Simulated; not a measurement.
# GaSe: dielectric response, part 2 of 2

Plane waves. The steps go on from the part before.

### Step 3. Dielectric tensor and Born charges, PBE

input.yaml reads:

```yaml
crystal:
  lattice:
    - [3.7538614106, 0.0, 0.0]
    - [-1.8769307053, 3.2509393439, 0.0]
    - [0.0, 0.0, 16.1141386653]
  atoms:
    - { symbol: Ga, position: [0.3333333333, 0.6666666667, 0.1745426792] }
    - { symbol: Ga, position: [0.6666666667, 0.3333333333, 0.6745426792] }
    - { symbol: Ga, position: [0.3333333333, 0.6666666667, 0.3254573208] }
    - { symbol: Ga, position: [0.6666666667, 0.3333333333, 0.8254573208] }
    - { symbol: Se, position: [0.3333333333, 0.6666666667, 0.6026786836] }
    - { symbol: Se, position: [0.6666666667, 0.3333333333, 0.1026786836] }
    - { symbol: Se, position: [0.3333333333, 0.6666666667, 0.8973213164] }
    - { symbol: Se, position: [0.6666666667, 0.3333333333, 0.3973213164] }
kpoints:
  mp_grid: { grid: [6, 6, 2] }
hamiltonian:
  xc: pbe
scf:
  occupations: { method: fixed }
dielectric: {}
```

Run with:

```console
$ dft run input.yaml --threads 8 --pin off --max-ram 20275MiB --backend cpu --events-out ev --progress --plain --runs-dir out
```

The program printed:

```text
Warning: RAYON_NUM_THREADS=8 ignored (pool sized by the plan → 8); use --threads N
Engine: dft, x86_64-unknown-linux-gnu
Pseudopotentials: kind: paw
Pseudopotential: Ga, paw, valence charge 13, recommended cutoff 420 eV (normal), Ga.paw
Pseudopotential: Se, paw, valence charge 16, recommended cutoff 420 eV (normal), Se.paw
Functional definition: PBE
  parameter kappa = 0.804
  parameter beta = 0.06672455060314922
  exchange = pbe_x(kappa = kappa, mu = beta*pi^2/3)
  correlation = pbe_c(beta = beta)
Crystal: 8 atoms, lattice volume = 196.650 Å³
Basis set: ecut = 420 eV, 3893 PW (Γ), exchange–correlation on 54×54×216 points (8 copies of the dense FFT grid, shifted against one another)
Bands: 70, of which v1, the nominal top of the filled ones, is band 58 counted from 1 (57 counted from 0)
Symmetry: 24 space group operations
k-points: 26 of 72 (irreducible under 2 space group operations, time reversal used)
Non-local potential: Ga, projectors of the file, l = 0: 2, l = 1: 2, l = 2: 3, l = 3: 1
Non-local potential: Se, projectors of the file, l = 0: 2, l = 1: 2, l = 2: 3, l = 3: 1
PAW form: soft (Blöchl's): semilocal exchange-correlation on the pseudo side does not see the compensation charge
PAW one-centre angular grid: Ga, 590 points (default); XC on 64 Gauss nodes
PAW one-centre angular grid: Se, 590 points (default); XC on 64 Gauss nodes
Initial density: superposition of atomic densities (neutral atoms: chi_scale 0, normalization atom), corrected by the library's trained network
Initial wavefunctions: pseudopotential atomic-orbital guess
Functional: x = pbe(κ = 0.804, μ = 0.2195149727645171), c = pbe(β = 0.06672455060314922)
SCF iter   1: F=—  HF=-37012.990014 eV  |F-HF|=—  |Δ(HF+E_count)|=         —  Δρ=1.28e-3  dr2=2.26e-3  ethr=1.77e-3  ⟨swp⟩=4.8  Hψ=5689  notcnv=0  defer=250
preconditioner: auto → Resta (q_TF=auto, 2.499 Å⁻¹)  ε∞=3.5  [insulator: Δε(μ)=0.988 eV  Ē_g=14.671 eV  n_scr=66 (ndim 8)  ℏωp=23.1 eV  f_vac=0.110  ε∞_Penn≈3.5]
SCF iter   2: F=—  HF=-37012.987139 eV  |F-HF|=—  |Δ(HF+E_count)|=   2.87e-3  Δρ=7.09e-4  dr2=6.74e-4  ethr=1.94e-6  ⟨swp⟩=2.0  Hψ=3666  notcnv=0  defer=260
SCF iter   3: F=—  HF=-37012.987309 eV  |F-HF|=—  |Δ(HF+E_count)|=   1.69e-4  Δρ=3.27e-4  dr2=1.42e-4  ethr=5.81e-7  ⟨swp⟩=2.0  Hψ=2661  notcnv=0  defer=260
SCF iter   4: F=—  HF=-37012.987406 eV  |F-HF|=—  |Δ(HF+E_count)|=   9.78e-5  Δρ=7.75e-5  dr2=8.50e-6  ethr=1.22e-7  ⟨swp⟩=2.0  Hψ=2624  notcnv=0  defer=210
SCF iter   5: F=—  HF=-37012.987474 eV  |F-HF|=—  |Δ(HF+E_count)|=   6.74e-5  Δρ=2.30e-5  dr2=1.20e-6  ethr=7.33e-9  ⟨swp⟩=2.0  Hψ=3131  notcnv=0  defer=197
SCF iter   6: F=—  HF=-37012.987475 eV  |F-HF|=—  |Δ(HF+E_count)|=   1.70e-6  Δρ=1.01e-5  dr2=3.05e-7  ethr=1.03e-9  ⟨swp⟩=2.0  Hψ=3131  notcnv=0  defer=197
SCF iter   7: F=—  HF=-37012.987476 eV  |F-HF|=—  |Δ(HF+E_count)|=   3.37e-7  Δρ=3.87e-6  dr2=3.59e-8  ethr=2.63e-10  ⟨swp⟩=2.0  Hψ=3131  notcnv=0  defer=197
SCF iter   8: F=—  HF=-37012.987476 eV  |F-HF|=—  |Δ(HF+E_count)|=   5.12e-8  Δρ=1.08e-6  dr2=2.70e-9  ethr=3.10e-11  ⟨swp⟩=2.0  Hψ=3131  notcnv=0  defer=197
SCF iter   9: F=—  HF=-37012.987476 eV  |F-HF|=—  |Δ(HF+E_count)|=   5.28e-9  Δρ=2.46e-7  dr2=2.08e-10  ethr=2.32e-12  ⟨swp⟩=2.0  Hψ=2611  notcnv=0  defer=197
SCF iter  10: F=-37012.987476 eV  HF=-37012.987476 eV  |F-HF|=2.91e-11  |Δ(HF+E_count)|=  5.38e-10  Δρ=6.53e-8  dr2=1.10e-11  ethr=1.00e-12  ⟨swp⟩=8.8  Hψ=7571  notcnv=0
SCF 1 converged in 10 iterations: F = -37012.987476 eV  dr2 = 1.10e-11
DFPT response loops at Γ: preconditioner auto → Resta (q_TF=auto, 2.499 Å⁻¹)  ε∞=7.8 (no band partly filled); β = 1.00, the filter's whole step (`scf.mixing.beta` (0.50) is not read by the response loops at its default; to damp them type it under 1.00, their step now; it binds the ground state too); Broyden in place of MSR1
── the response to a field inside a basis, on 14×14×4 k-points: an SCF that follows is theirs, and a resumed run solves both again ──
Bands: 59, of which v1, the nominal top of the filled ones, is band 58 counted from 1 (57 counted from 0)
k-points: 112 of 784 (irreducible under 8 space group operations)
Initial density: handed on by an earlier stage of this run
Initial wavefunctions: pseudopotential atomic-orbital guess (no wavefunctions were taken with the density)
Eigensolver: Dense (112 Hₖ)
SCF iter   1: F=—  HF=-37012.689693 eV  |F-HF|=—  |Δ(HF+E_count)|=         —  Δρ=5.31e-4  dr2=3.73e-4  ethr=1.00e-1
preconditioner: auto → Resta (q_TF=auto, 2.499 Å⁻¹)  ε∞=4.4  [insulator: Δε(μ)=1.269 eV  Ē_g=12.612 eV  n_scr=66 (ndim 8)  ℏωp=23.1 eV  f_vac=0.107  ε∞_Penn≈4.4]
SCF iter   2: F=—  HF=-37012.689726 eV  |F-HF|=—  |Δ(HF+E_count)|=   3.39e-5  Δρ=2.78e-4  dr2=1.01e-4  ethr=3.22e-7
SCF iter   3: F=—  HF=-37012.689767 eV  |F-HF|=—  |Δ(HF+E_count)|=   4.04e-5  Δρ=1.30e-4  dr2=2.82e-5  ethr=8.74e-8
SCF iter   4: F=—  HF=-37012.689779 eV  |F-HF|=—  |Δ(HF+E_count)|=   1.22e-5  Δρ=2.63e-5  dr2=1.83e-6  ethr=2.43e-8
SCF iter   5: F=—  HF=-37012.689780 eV  |F-HF|=—  |Δ(HF+E_count)|=   1.54e-6  Δρ=6.70e-6  dr2=1.29e-7  ethr=1.58e-9
SCF iter   6: F=-37012.689781 eV  HF=-37012.689781 eV  |F-HF|=2.38e-8  |Δ(HF+E_count)|=   1.49e-7  Δρ=2.15e-6  dr2=1.23e-8  ethr=1.11e-10
SCF 1 converged in 6 iterations: F = -37012.689781 eV  dr2 = 1.23e-8
DFPT response loops at Γ: preconditioner auto → Resta (q_TF=auto, 2.499 Å⁻¹)  ε∞=6.9 (no band partly filled); β = 1.00, the filter's whole step (`scf.mixing.beta` (0.50) is not read by the response loops at its default; to damp them type it under 1.00, their step now; it binds the ground state too); Broyden in place of MSR1
WARN: field response: inside a basis, on 14×14×4 points, no mesh in reach settles it: take ε∞, Z* and everything formed from them with what they may err, as stated (eps_inf_uncertainty, zstar_uncertainty_e), and compare with field_mesh: kpoints on a denser kpoints.mp_grid
SCF converged after 10 iterations
Free energy (F): -37012.987476 eV
Harris-Foulkes:  -37012.987476 eV  (|F-HF|=2.91e-11)
Internal energy: -37012.987476 eV  (E = F + TS)
E sigma→0 (E₀):  -37012.987476 eV
Fermi energy:    7.300428 eV
--- Per-component energies (eV) ---
  E_band       = -1868.374101
  E_kinetic    = 937.703098
  E_local      = -19021.246160  (includes V_loc(G=0)·N_el)
  E_nonlocal   = -684.912449
  E_hartree    = 9145.830599
  E_xc         = -693.729078
  E_vxc        = -625.154662  (∫ρ·V_xc dr)
  E_paw        = -15599.041557  (= ΣΔE_a)
  E_vpaw       = -766.422031  (= ΣTr[D̂ρ^β])
  E_aug_tail   = -0.002822  (compensation charges beyond the density's cutoff)
  E_ewald      = -11097.589108
  E_smearing   = -0.000000  (= −TS)
  E_closure    = 0.000000  (closes the sum)
  Σ components = -37012.987476   (vs F -37012.987476, Δ=0.00e0)
--- Band table (eV; the first three rows and the last of 26) ---
  k-point 0: bands = ["-40.4148", "-40.4148", "-40.4148", "-40.4148", "-40.4148", "-40.4148", "-40.4148", "-40.4148", "-40.3727", "-40.3727", "-40.3727", "-40.3727", "-40.3726", "-40.3726", "-40.3726", "-40.3726", "-40.3577", "-40.3577", "-40.3577", "-40.3576", "-7.8586", "-7.8580", "-7.7290", "-7.7290", "-7.7289", "-7.7289", "-7.6666", "-7.6666", "-7.6665", "-7.6665", "-7.6643", "-7.6643", "-7.6643", "-7.6643", "-7.5284", "-7.5178", "-7.5063", "-7.5063", "-7.5062", "-7.5062", "-6.9778", "-6.8124", "-6.7384", "-6.5631", "0.2236", "0.5806", "2.6447", "3.6440", "5.7712", "5.8637", "5.8637", "5.9668", "5.9668", "5.9923", "5.9923", "6.1012", "6.1012", "7.3004", "8.2903", "9.1766", "9.4906", "9.6076", "11.2667", "11.2667", "11.3419", "11.3419", "12.6352", "12.6352", "12.7942", "12.7942"]
  k-point 1: bands = ["-40.4148", "-40.4148", "-40.4148", "-40.4148", "-40.4148", "-40.4148", "-40.4148", "-40.4148", "-40.3727", "-40.3727", "-40.3727", "-40.3727", "-40.3726", "-40.3726", "-40.3726", "-40.3726", "-40.3577", "-40.3577", "-40.3577", "-40.3577", "-7.8583", "-7.8583", "-7.7289", "-7.7289", "-7.7289", "-7.7289", "-7.6665", "-7.6665", "-7.6665", "-7.6665", "-7.6643", "-7.6643", "-7.6643", "-7.6643", "-7.5233", "-7.5233", "-7.5062", "-7.5062", "-7.5062", "-7.5062", "-6.9211", "-6.9211", "-6.6247", "-6.6247", "0.3825", "0.3825", "3.1039", "3.1039", "5.8966", "5.8966", "5.8966", "5.8966", "6.0654", "6.0654", "6.0654", "6.0654", "6.4728", "6.4728", "8.8679", "8.8679", "9.5395", "9.5395", "11.3025", "11.3025", "11.3025", "11.3025", "12.7159", "12.7159", "12.7159", "12.7159"]
  k-point 2: bands = ["-40.4148", "-40.4148", "-40.4148", "-40.4148", "-40.4146", "-40.4146", "-40.4146", "-40.4146", "-40.3728", "-40.3728", "-40.3728", "-40.3728", "-40.3727", "-40.3727", "-40.3727", "-40.3726", "-40.3576", "-40.3576", "-40.3576", "-40.3575", "-7.8681", "-7.8654", "-7.7923", "-7.7873", "-7.7514", "-7.7431", "-7.7259", "-7.7258", "-7.6694", "-7.6693", "-7.6569", "-7.6569", "-7.6552", "-7.6552", "-7.5482", "-7.5454", "-7.5082", "-7.5081", "-7.4445", "-7.4444", "-6.6542", "-6.5027", "-6.4516", "-6.2859", "0.3954", "0.6464", "2.7432", "3.1251", "4.1642", "4.3665", "4.4314", "5.1005", "5.4267", "5.5553", "5.6009", "5.7422", "6.1746", "7.0209", "9.5889", "9.7911", "9.9065", "10.0875", "11.2729", "11.4932", "11.7242", "11.7437", "11.9622", "12.3739", "13.4330", "13.5293"]
  k-point 25: bands = ["-40.4146", "-40.4146", "-40.4146", "-40.4146", "-40.4141", "-40.4141", "-40.4141", "-40.4141", "-40.3729", "-40.3729", "-40.3729", "-40.3729", "-40.3728", "-40.3728", "-40.3727", "-40.3727", "-40.3573", "-40.3573", "-40.3573", "-40.3573", "-7.9455", "-7.9455", "-7.8673", "-7.8673", "-7.8162", "-7.8162", "-7.7315", "-7.7315", "-7.6763", "-7.6763", "-7.6362", "-7.6362", "-7.6271", "-7.6271", "-7.5521", "-7.5521", "-7.5196", "-7.5196", "-7.3885", "-7.3885", "-5.4733", "-5.4733", "-5.3332", "-5.3332", "-0.0492", "-0.0492", "0.9732", "0.9732", "3.2213", "3.2213", "3.7601", "3.7601", "3.9290", "3.9290", "4.9569", "4.9569", "5.4543", "5.4543", "9.4929", "9.4929", "9.7436", "9.7436", "11.0534", "11.0534", "11.9256", "11.9256", "12.2029", "12.2029", "13.5745", "13.5745"]
--- Dielectric response (ions clamped): 3 representative field directions + reference, inside a basis on a mesh of 784 k-points (Σ response iterations 21) ---
  ε∞ (high-frequency dielectric tensor):
        8.106149     0.000000     0.000000
        0.000000     8.106149     0.000000
        0.000000     0.000000     6.255010
  Born effective charges Z* (e; rows j = field, columns β = displacement):
    site 0:
         2.21195    0.00000    0.00000
         0.00000    2.21195    0.00000
         0.00000    0.00000    0.85204
    site 1:
         2.21195   -0.00000    0.00000
        -0.00000    2.21195    0.00000
        -0.00000    0.00000    0.85204
    site 2:
         2.21195   -0.00000   -0.00000
         0.00000    2.21195    0.00000
         0.00000    0.00000    0.85204
    site 3:
         2.21195    0.00000   -0.00000
        -0.00000    2.21195    0.00000
         0.00000    0.00000    0.85204
    site 4:
        -2.21195   -0.00000   -0.00000
         0.00000   -2.21195   -0.00000
         0.00000   -0.00000   -0.85204
    site 5:
        -2.21195    0.00000   -0.00000
        -0.00000   -2.21195   -0.00000
         0.00000   -0.00000   -0.85204
    site 6:
        -2.21195   -0.00000    0.00000
        -0.00000   -2.21195   -0.00000
        -0.00000   -0.00000   -0.85204
    site 7:
        -2.21195    0.00000    0.00000
         0.00000   -2.21195   -0.00000
        -0.00000   -0.00000   -0.85204
  Z* charge neutrality: 1.870e-2 e pre-enforcement
  solved inside a basis spanned on kpoints, on 14×14×4 k-points, which do not settle them: ε∞ is read to err by 2.3e-1, Z* by 7.1e-2 e (field_mesh: kpoints solves on kpoints); Z* is corrected for what the basis lacks
```

It took 2 min on 8 threads of Intel Xeon Platinum 8375C at 2.90GHz (Ice Lake), shared host; peak memory 3.2 GiB.

ε∞ along the axes: 8.11, 8.11, 6.26. Mean Born charges: Ga +1.76, Se -1.76 e.

The program warns that the k mesh is too coarse for part of the response (see the log: field response or force constants), so values formed from that part, frequencies included, are not converged.

### Step 4. What came out

The summary covers parts 1 to 2.

```
                                quantity                 value
        ε∞, PBE at the r2SCAN+rVV10 cell      8.11, 8.11, 6.26
Born charges (mean of the diagonal), PBE  Ga +1.76, Se -1.76 e
```

In words: A mean ε∞ of 7.5 (PBE) means a refractive index near 2.74 below the gap. The tensor is anisotropic: its diagonal spans 6.26 to 8.11.

The gaps are Kohn-Sham values of a semilocal functional, not quasiparticle or optical gaps. Such gaps usually fall short of the measured ones.
